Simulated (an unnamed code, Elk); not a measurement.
# RbCl: levels with and without spin–orbit coupling

```yaml
crystal:
  lattice:
    - [3.74200, 0.00000, 0.00000]
    - [0.00000, 3.74200, 0.00000]
    - [0.00000, 0.00000, 3.74200]
  atoms:
    - { symbol: Rb, position: [0.00000, 0.00000, 0.00000] }
    - { symbol: Cl, position: [0.50000, 0.50000, 0.50000] }
```

Atoms are numbered in the order listed.

The cell comes from COD entry 1011313, which wasn't checked; take it as a given geometry.

Methods: DFT, PBE, all-electron APW+lo, Dirac cores, scalar-relativistic bands (Elk 11.2.3 with local patches); DFT, PBE, all-electron APW+lo, Dirac cores, scalar-relativistic bands with second-variational spin-orbit coupling (Elk 11.2.3 with local patches).

Sampling and basis: a Γ-centred 6×6×6 k mesh, Fermi–Dirac smearing of 0.0272 eV, R·Kmax = 8 on the mean sphere radius, lmax = 10, no spin polarisation; local orbitals for empty d or f shells were added to the species files; the unnamed code's LAPW agrees with Elk's plain run of this crystal within 0.15 eV in the gap (where the two part, Elk's levels and gaps are left out).

Levels between -4 and 3 eV, each run counted from its own valence-band top. Scalar levels are listed once for both spins; with the coupling every spinor state is counted. Levels near the edges of the range can cross them.

(1) At Γ (0.000, 0.000, 0.000) the scalar-relativistic levels are -0.06 (×3). What are they with spin–orbit coupling?

(2) At X (0.000, 0.500, 0.000) the scalar-relativistic levels are -1.87, -0.27 (×2). What are they with spin–orbit coupling?

(3) At R (0.500, 0.500, 0.500) the scalar-relativistic levels are -1.59 (×3). What are they with spin–orbit coupling?

(4) Without the coupling the gap is 5.77 eV, indirect from M (0.5, 0.5, 0) to Γ (the direct gap is only 0.06 eV larger). And with it?

## Answers

(1) -0.17 (×2), -0.01 (×4).

(2) -1.87 (×2), -0.32 (×2), -0.24 (×2).

(3) -1.65 (×2), -1.56 (×4).

(4) 5.77 eV.

Wall-clock times with 2 atoms in the input: unnamed code, 7.9 s on one thread (processor not recorded). The unnamed code was a development build.
